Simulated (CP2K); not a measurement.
# AlNi3 (Pm-3m) in CP2K: settings compared, part 2 of 2

CP2K 2026.2.

## Step 3: Band structure, LDA, collinear spin, ferromagnetic start

alni3_bands.inp reads:

```
&GLOBAL
  PROJECT alni3_bands
  RUN_TYPE ENERGY_FORCE
  PRINT_LEVEL LOW
&END GLOBAL
&FORCE_EVAL
  METHOD QS
  STRESS_TENSOR ANALYTICAL
  &DFT
    BASIS_SET_FILE_NAME BASIS_MOLOPT_UCL
    BASIS_SET_FILE_NAME BASIS_MOLOPT_UZH
    POTENTIAL_FILE_NAME GTH_POTENTIALS
    UKS T
    MULTIPLICITY 4
    &MGRID
      CUTOFF 600
      REL_CUTOFF 60
      NGRIDS 5
    &END MGRID
    &QS
      METHOD GPW
      EPS_DEFAULT 1.0E-9
    &END QS
    &KPOINTS
      SCHEME MONKHORST-PACK 8 8 8
      GAMMA_CENTERED T
      SYMMETRY T
      SYMMETRY_BACKEND SPGLIB
    &END KPOINTS
    &SCF
      SCF_GUESS ATOMIC
      EPS_SCF 1.0E-6
      MAX_SCF 150
      ADDED_MOS 23 26
      CHOLESKY OFF
      EPS_EIGVAL 1.0E-7
      &DIAGONALIZATION ON
        ALGORITHM STANDARD
      &END DIAGONALIZATION
      &MIXING ON
        METHOD PULAY_MIXING
        ALPHA 0.4
        BETA 1.5
        NBUFFER 6
      &END MIXING
      &SMEAR ON
        METHOD FERMI_DIRAC
        ELECTRONIC_TEMPERATURE 300.56
      &END SMEAR
    &END SCF
    &XC
      &XC_FUNCTIONAL
        &LDA_X
        &END LDA_X
        &LDA_C_PW
        &END LDA_C_PW
      &END XC_FUNCTIONAL
    &END XC
    &PRINT
      &KPOINTS ON
      &END KPOINTS
      &MULLIKEN ON
      &END MULLIKEN
      &MO ON
        ENERGIES T
        OCCUPATION_NUMBERS T
        &EACH
          QS_SCF 0
        &END EACH
        ADD_LAST NUMERIC
      &END MO
      &BAND_STRUCTURE
        FILE_NAME bands.bs
        ADDED_MOS 2
        &KPOINT_SET
          UNITS B_VECTOR
          NPOINTS 10
          SPECIAL_POINT GAMMA 0.00000000 0.00000000 0.00000000
          SPECIAL_POINT X 0.00000000 0.50000000 0.00000000
          SPECIAL_POINT M 0.50000000 0.50000000 0.00000000
          SPECIAL_POINT GAMMA 0.00000000 0.00000000 0.00000000
          SPECIAL_POINT R 0.50000000 0.50000000 0.50000000
          SPECIAL_POINT X 0.00000000 0.50000000 0.00000000
        &END KPOINT_SET
        &KPOINT_SET
          UNITS B_VECTOR
          NPOINTS 10
          SPECIAL_POINT M 0.50000000 0.50000000 0.00000000
          SPECIAL_POINT R 0.50000000 0.50000000 0.50000000
        &END KPOINT_SET
      &END BAND_STRUCTURE
    &END PRINT
  &END DFT
  &SUBSYS
    &CELL
      A 3.5230547267 0.0000000000 0.0000000000
      B 0.0000000000 3.5230547267 0.0000000000
      C 0.0000000000 0.0000000000 3.5230547267
      PERIODIC XYZ
    &END CELL
    &COORD
      SCALED
      Ni  0.5000000000 0.5000000000 0.0000000000
      Ni  0.5000000000 0.0000000000 0.5000000000
      Ni  0.0000000000 0.5000000000 0.5000000000
      Al  0.0000000000 0.0000000000 0.0000000000
    &END COORD
    &KIND Ni
      BASIS_SET TZVP-MOLOPT-SR-GTH-q18
      POTENTIAL GTH-PADE-q18
      MAGNETIZATION 1.0
    &END KIND
    &KIND Al
      BASIS_SET TZVP-MOLOPT-PBE-GTH-q3
      POTENTIAL GTH-PADE-q3
    &END KIND
    &PRINT
      &ATOMIC_COORDINATES ON
      &END ATOMIC_COORDINATES
      &CELL ON
      &END CELL
      &SYMMETRY ON
      &END SYMMETRY
    &END PRINT
  &END SUBSYS
  &PRINT
    &FORCES ON
    &END FORCES
    &STRESS_TENSOR ON
    &END STRESS_TENSOR
  &END PRINT
&END FORCE_EVAL
```

Potentials or basis: GTH_POTENTIALS Ni GTH-PADE-q18, Al GTH-PADE-q3; TZVP-MOLOPT-SR-GTH, TZVP-MOLOPT-PBE-GTH basis.

Command:

```sh
> OMP_NUM_THREADS=1 mpirun -n 3 cp2k.psmp -i alni3_bands.inp -o alni3_bands.out
```

alni3_bands.out:

```text

 CP2K| version string:                                       CP2K version 2026.2
 CP2K| Input file name                                           alni3_bands.inp

 GLOBAL| Force Environment number                                              1
 GLOBAL| Basis set file name                                    BASIS_MOLOPT_UCL
 GLOBAL| Potential file name                                      GTH_POTENTIALS
 GLOBAL| MM Potential file name                                     MM_POTENTIAL
 GLOBAL| Coordinate file name                                      __STD_INPUT__
 GLOBAL| Method name                                                        CP2K
 GLOBAL| Project name                                                alni3_bands
 GLOBAL| Run type                                                   ENERGY_FORCE
 GLOBAL| FFT library                                                       FFTW3
 GLOBAL| Diagonalization library                                       ScaLAPACK
 GLOBAL| Cholesky decomposition library                                ScaLAPACK
 GLOBAL| DGEMM library                                                      BLAS
 GLOBAL| Direct generalized diagonalization requested                          F
 GLOBAL| Matrix multiplication library                                 ScaLAPACK
 GLOBAL| Global print level                                                  LOW
 GLOBAL| Total number of message passing processes                             3
 GLOBAL| Number of threads for this process                                    1
 GLOBAL| CPU model name           Intel(R) Xeon(R) Platinum 8259CL CPU @ 2.50GHz

 CELL| Volume [angstrom^3]:                                            43.727854
 CELL| Vector a [angstrom]:       3.523     0.000     0.000   |a| =     3.523055
 CELL| Vector b [angstrom]:       0.000     3.523     0.000   |b| =     3.523055
 CELL| Vector c [angstrom]:       0.000     0.000     3.523   |c| =     3.523055
 CELL| Angle (b,c), alpha [degree]:                                    90.000000
[... 1027 lines left out ...]
 KPOINTS| In units of b-vector [2pi/Bohr]
 KPOINTS| Special point     1       GAMMA     0.000000     0.000000     0.000000
 KPOINTS| Special point     2           X     0.000000     0.500000     0.000000
 KPOINTS| Special point     3           M     0.500000     0.500000     0.000000
 KPOINTS| Special point     4       GAMMA     0.000000     0.000000     0.000000
 KPOINTS| Special point     5           R     0.500000     0.500000     0.500000
 KPOINTS| Special point     6           X     0.000000     0.500000     0.000000
 KPOINTS| Number of k-points in set    2                                      11
 KPOINTS| In units of b-vector [2pi/Bohr]
 KPOINTS| Special point     1           M     0.500000     0.500000     0.000000
 KPOINTS| Special point     2           R     0.500000     0.500000     0.500000

 ENERGY| Total FORCE_EVAL ( QS ) energy [hartree]           -509.892250926505255

 FORCES| Atomic forces [hartree/bohr]
 FORCES|   Atom     x               y               z               |f|
 FORCES|      1 -1.33375562E-07 -1.33449974E-07  1.32680625E-07   2.30655770E-07
 FORCES|      2 -1.33353898E-07  1.32956074E-07 -1.33153509E-07   2.30630520E-07
 FORCES|      3  1.32877689E-07 -1.33441834E-07 -1.33161132E-07   2.30640609E-07
 FORCES|      4  1.14147753E-09  1.22540515E-09  9.23630806E-10   1.91250689E-09
 FORCES| Sum    -1.32710293E-07 -1.32710329E-07 -1.32710386E-07
 FORCES| Total atomic force                                       2.29861045E-07

 STRESS| Analytical stress tensor [bar]
 STRESS|                        x                   y                   z
 STRESS|      x       -9.15031540775E+04  -4.02906561652E-02  -4.02733452814E-02
 STRESS|      y       -4.02906561652E-02  -9.15030090452E+04  -4.02752252338E-02
 STRESS|      z       -4.02733452814E-02  -4.02752252338E-02  -9.15030713985E+04
 STRESS| 1/3 Trace                                            -9.15030781737E+04
 STRESS| Determinant                                          -7.66138191320E+14

 STRESS| Eigenvectors and eigenvalues of the analytical stress tensor [bar]
 STRESS|                        1                   2                   3
 STRESS| Eigenvalues  -9.15031863290E+04  -9.15030613415E+04  -9.15029868506E+04
 STRESS|      x           0.867269783258     -0.480325621895     -0.130883230395
 STRESS|      y           0.289202351276      0.272094566007      0.917783496891
 STRESS|      z           0.405222313138      0.833817632399     -0.374890694517
```

Results:

```yaml
Free_energy: -13874.8738 eV
Pressure: -9.2 GPa
Net_moment: 0.75 μB per cell
Absolute_moment: 0.90 μB per cell
Site_moments: Ni +0.26; Al -0.04 μB
Mulliken_charges: Ni -0.44; Al +1.31 e
```

Caveat: Mulliken charges move with the basis; the basis of atomic orbitals isn't converged, which shifts pressures, moduli and gaps.

## Step 4: Band structure, r2SCAN, collinear spin, ferromagnetic start

Edit alni3_bands.inp of step 3 so:

```diff
@@ -11,3 +11,3 @@
     BASIS_SET_FILE_NAME BASIS_MOLOPT_UZH
-    POTENTIAL_FILE_NAME GTH_POTENTIALS
+    POTENTIAL_FILE_NAME POTENTIAL_UZH
     UKS T
@@ -15,5 +15,5 @@
     &MGRID
-      CUTOFF 600
+      CUTOFF 850
       REL_CUTOFF 60
-      NGRIDS 5
+      NGRIDS 4
     &END MGRID
@@ -21,3 +21,3 @@
       METHOD GPW
-      EPS_DEFAULT 1.0E-9
+      EPS_DEFAULT 1.0E-10
     &END QS
@@ -47,3 +47,3 @@
         METHOD FERMI_DIRAC
-        ELECTRONIC_TEMPERATURE 300.56
+        ELECTRONIC_TEMPERATURE [K] 580.226
       &END SMEAR
@@ -52,6 +52,6 @@
       &XC_FUNCTIONAL
-        &LDA_X
-        &END LDA_X
-        &LDA_C_PW
-        &END LDA_C_PW
+        &MGGA_X_R2SCAN
+        &END MGGA_X_R2SCAN
+        &MGGA_C_R2SCAN
+        &END MGGA_C_R2SCAN
       &END XC_FUNCTIONAL
@@ -73,6 +73,6 @@
         FILE_NAME bands.bs
-        ADDED_MOS 2
+        ADDED_MOS 6
         &KPOINT_SET
           UNITS B_VECTOR
-          NPOINTS 10
+          NPOINTS 6
           SPECIAL_POINT GAMMA 0.00000000 0.00000000 0.00000000
@@ -86,3 +86,3 @@
           UNITS B_VECTOR
-          NPOINTS 10
+          NPOINTS 6
           SPECIAL_POINT M 0.50000000 0.50000000 0.00000000
@@ -101,6 +101,5 @@
     &COORD
-      SCALED
-      Ni  0.5000000000 0.5000000000 0.0000000000
-      Ni  0.5000000000 0.0000000000 0.5000000000
-      Ni  0.0000000000 0.5000000000 0.5000000000
+      Ni  1.7615273633 1.7615273633 0.0000000000
+      Ni  1.7615273633 0.0000000000 1.7615273633
+      Ni  0.0000000000 1.7615273633 1.7615273633
       Al  0.0000000000 0.0000000000 0.0000000000
@@ -109,3 +108,3 @@
       BASIS_SET TZVP-MOLOPT-SR-GTH-q18
-      POTENTIAL GTH-PADE-q18
+      POTENTIAL GTH-SCAN-q18
       MAGNETIZATION 1.0
@@ -113,4 +112,4 @@
     &KIND Al
-      BASIS_SET TZVP-MOLOPT-PBE-GTH-q3
-      POTENTIAL GTH-PADE-q3
+      BASIS_SET TZVP-MOLOPT-SCAN-GTH-q3
+      POTENTIAL GTH-SCAN-q3
     &END KIND
```

Potentials or basis: POTENTIAL_UZH Ni GTH-SCAN-q18, Al GTH-SCAN-q3; TZVP-MOLOPT-SR-GTH, TZVP-MOLOPT-SCAN-GTH basis.

Command:

```sh
> OMP_NUM_THREADS=1 mpirun -n 3 cp2k.psmp -i alni3_bands.inp -o alni3_bands.out
```

Hardware: 3 MPI ranks of Intel Xeon Platinum 8259CL at 2.50GHz (Skylake/Cascade Lake), shared host.

Results (log left out):

```yaml
Free_energy: -13924.8560 eV
Pressure: -0.3 GPa
Net_moment: 0.98 μB per cell
Absolute_moment: 1.54 μB per cell
Site_moments: Ni +0.33; Al -0.02 μB
Mulliken_charges: Ni -0.22; Al +0.66 e
```

Caveat: Mulliken charges move with the basis; the basis of atomic orbitals isn't converged, which shifts pressures, moduli and gaps.

## Step 5: Summary

| level | potentials or basis | smearing | EPS_DEFAULT | NGRIDS | points a segment of the path (NPOINTS) | bands added on the path | CUTOFF of the grids | pressure (GPa) | moment (μB) |
| --- | --- | --- | --- | --- | --- | --- | --- | --- | --- |
| PBEsol | GTH_POTENTIALS Ni GTH-PBE-q18; POTENTIAL_UZH Al GTH-PBE-q3; TZVP-MOLOPT-SR-GTH, TZVP-MOLOPT-PBE-GTH basis | fermi-dirac 0.0259 eV | 1.0E-9 | 5 | 6 | 2 | 600 Ry | 0.5 | 0.80 |
| LDA | GTH_POTENTIALS Ni GTH-PADE-q18, Al GTH-PADE-q3; TZVP-MOLOPT-SR-GTH, TZVP-MOLOPT-PBE-GTH basis | fermi-dirac 0.0259 eV | 1.0E-9 | 5 | 10 | 2 | 600 Ry | -9.2 | 0.75 |
| r2SCAN | POTENTIAL_UZH Ni GTH-SCAN-q18, Al GTH-SCAN-q3; TZVP-MOLOPT-SR-GTH, TZVP-MOLOPT-SCAN-GTH basis | fermi-dirac 0.05 eV | 1.0E-10 | 4 | 6 | 6 | 850 Ry | -0.3 | 0.98 |

Alike in all rows: task band structure; spin collinear, ferromagnetic start; cell as given; k mesh 8 × 8 × 8.

Caveats: the basis of atomic orbitals isn't converged, which shifts pressures, moduli and gaps; the potentials were made for another functional, which shifts forces and pressure (some runs).

Absolute energies hang on the potentials; compare differences alone.
